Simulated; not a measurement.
## GeSe2: the effect of functional

The system is GeSe2.

```
CELL_PARAMETERS angstrom
-2.96832 2.96832 4.78565
2.96832 -2.96832 4.78565
2.96832 2.96832 -4.78565
ATOMIC_POSITIONS crystal
Se 0.11296 0.12500 0.48796
Se 0.87500 0.36296 0.98796
Se 0.37500 0.88704 0.01204
Se 0.63704 0.62500 0.51204
Ge 0.00000 0.00000 0.00000
Ge 0.75000 0.25000 0.50000
```

The cell comes from a database or a generator and needn't be the stable form of this composition.

Alike in all runs:

* Program: an electronic-structure code
* Task: band structure
* Potentials or basis: built-in PAW
* k mesh: 6 × 6 × 6
* Occupations: fermi-dirac, width 0.05 eV
* Spin: no spin polarisation

```csv
functional,cutoff,gap on the mesh (eV),pressure (GPa),largest force (eV/Å)
LDA,420 eV (not typed: the program's choice for these potentials),?,?,?
PBEsol,420 eV (not typed: the program's choice for these potentials),1.60,-0.3,0.11
r2SCAN,500 eV (not typed: the program's choice for these potentials),1.98,0.0,0.02
```

Task: What does the run with functional LDA give?

Result: gap on the mesh 1.52 eV; pressure -1.8 GPa; largest force 0.03 eV/Å.

Caveats: the PAW data sets come from PBE, with cores solved anew for the run's functional, which leaves a small shift of forces and pressure.

Wall-clock times with 6 atoms in the input: PBEsol band structure, 60 s; r2SCAN band structure, 94 s; LDA band structure, 98 s. They ran on one thread of Intel Xeon at 2.3 GHz. This isn't a like-for-like benchmark. The hosts were shared, so the times are rough. The program was a development build.
